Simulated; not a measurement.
## KNi2S2: relaxation of cell and atoms with PBEsol

The system is KNi2S2.

```
Ni K S
1.0
    -1.89550    1.89550    6.41450
     1.89550   -1.89550    6.41450
     1.89550    1.89550   -6.41450
Ni K S
2 1 2
Direct
  0.25000 0.75000 0.50000
  0.75000 0.25000 0.50000
  0.00000 0.00000 0.00000
  0.64000 0.64000 0.00000
  0.36000 0.36000 0.00000
```

| Quantity | Value |
| --- | --- |
| Program | unnamed code |
| Task | relaxation of cell and atoms |
| Functional | PBEsol |
| Potentials or basis | built-in PAW |
| Cutoff | 420 eV (not typed: the program's choice for these potentials) |
| k mesh | 10 × 10 × 10 |
| Occupations | fermi-dirac, width 0.05 eV |
| Spin | collinear spin, ferromagnetic start |
| Starting moments | [1.0, 1.0, 0.0, 0.0, 0.0] μB |

The relaxed volume is 17.18 Å³/atom. The relaxed cell is a = 6.686 Å, b = 6.686 Å, c = 6.686 Å, α = 147.52°, β = 147.52°, γ = 46.59°. The space group after relaxing (to 0.05 Å) is I4/mmm (No. 139). The energy gained by relaxing is 84.9 meV/atom and the ionic steps are 8. The pressure after relaxing is 0.0 GPa, the band gap on the k mesh is none (metal or under the smearing width) and the net moment is 0.00 μB per cell. The absolute moment is 0.00 μB per cell.

Step by step:
| step | energy change (eV) | largest force (eV/Å) | volume (Å³) |
| --- | --- | --- | --- |
| 1 | 0.0000 | 1.5630 | 92.19 |
| 2 | -0.2572 | 0.9109 | 90.16 |
| 3 | -0.3780 | 0.0248 | 85.99 |
| 4 | -0.4051 | 0.1147 | 86.03 |
| 5 | -0.4239 | 0.1138 | 85.52 |
| 6 | -0.4255 | 0.0037 | 85.95 |
| 7 | -0.4255 | 0.0005 | 85.88 |
| 8 | -0.4246 | 0.0003 | 85.88 |

Final structure:
```
Ni K S
1.0
    -1.86977    1.86977    6.14128
     1.86977   -1.86977    6.14128
     1.86977    1.86977   -6.14128
Ni K S
2 1 2
Cartesian
  1.8698 0.0000 3.0706
  0.0000 1.8698 3.0706
  0.0000 0.0000 0.0000
  0.0000 0.0000 8.0063
  0.0000 0.0000 4.2763
```

Levels at points of the mesh, in eV from the Fermi level:
Spin up:
```tsv
k point	band 26	band 27	band 28	band 29	band 30	band 31
(0.00, 0.00, 0.00)	-1.11	-0.61	0.83	0.87	0.87	2.10
(0.00, 0.00, -0.50)	-1.64	-1.56	-1.50	-0.48	-0.47	3.69
(0.00, -0.50, 0.00)	-1.84	-0.03	0.04	0.21	0.37	3.39
(-0.50, -0.50, -0.50)	-1.08	-0.61	-0.58	0.91	0.91	3.00
```
Spin down:
```
              k point  band 26  band 27  band 28  band 29  band 30  band 31
   (0.00, 0.00, 0.00)    -1.11    -0.61     0.83     0.87     0.87     2.10
  (0.00, 0.00, -0.50)    -1.64    -1.56    -1.50    -0.48    -0.47     3.69
  (0.00, -0.50, 0.00)    -1.84    -0.03     0.04     0.21     0.37     3.39
(-0.50, -0.50, -0.50)    -1.08    -0.61    -0.58     0.91     0.91     3.00
```

Run time: 3.6 min on 2 threads of Arm Neoverse V2 (shared host), peak memory 0.74 GiB.

Caveat: the plane-wave basis is chosen anew once the cell has moved, so the energies of steps on either side of that aren't comparable; the PAW data sets come from PBE, with cores solved anew for the run's functional, which leaves a small shift of forces and pressure; the starting moments weren't kept. With open d or f shells a metallic result of PBEsol can be an artefact of self-interaction; +U or a hybrid may open a gap.
